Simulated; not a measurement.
Sb: the effect of functional

Crystal: Sb.

```
Sb
1.0
     3.30920    0.00000    0.00000
    -1.65460    2.86585    0.00000
     0.00000    0.00000    5.39623
Sb
2
Direct
  0.66667 0.33333 0.75000
  0.33333 0.66667 0.25000
```

This isn't the form of Sb at room conditions, which is rhombohedral.

The cell isn't the ideal one: volume scaled by 0.96.

Alike in all runs:

```yaml
Program: an electronic-structure code
Task: single point
Potentials_or_basis: all-electron LAPW, scalar-relativistic
Basis_error_allowed: 0.001 eV/atom
k_mesh: 9 × 9 × 5
Occupations: fermi-dirac, width 0.05 eV
Spin: no spin polarisation
```

```tsv
functional	cutoff	pressure (GPa)
LDA	163 eV (chosen from the basis error)	-0.1
PBEsol	163 eV (chosen from the basis error)	1.1
r2SCAN	162 eV (chosen from the basis error)	?
```

**Question.** What does the run with functional r2SCAN give?

**Answer.** Pressure 3.6 GPa.

Cost: 3 timed runs behind this (inputs of 2 atoms) needed 4.7 to 5.8 s of wall time each, on one thread of Intel Xeon Platinum 8488C (Sapphire Rapids). The hosts were shared with other jobs. The program was a development build.
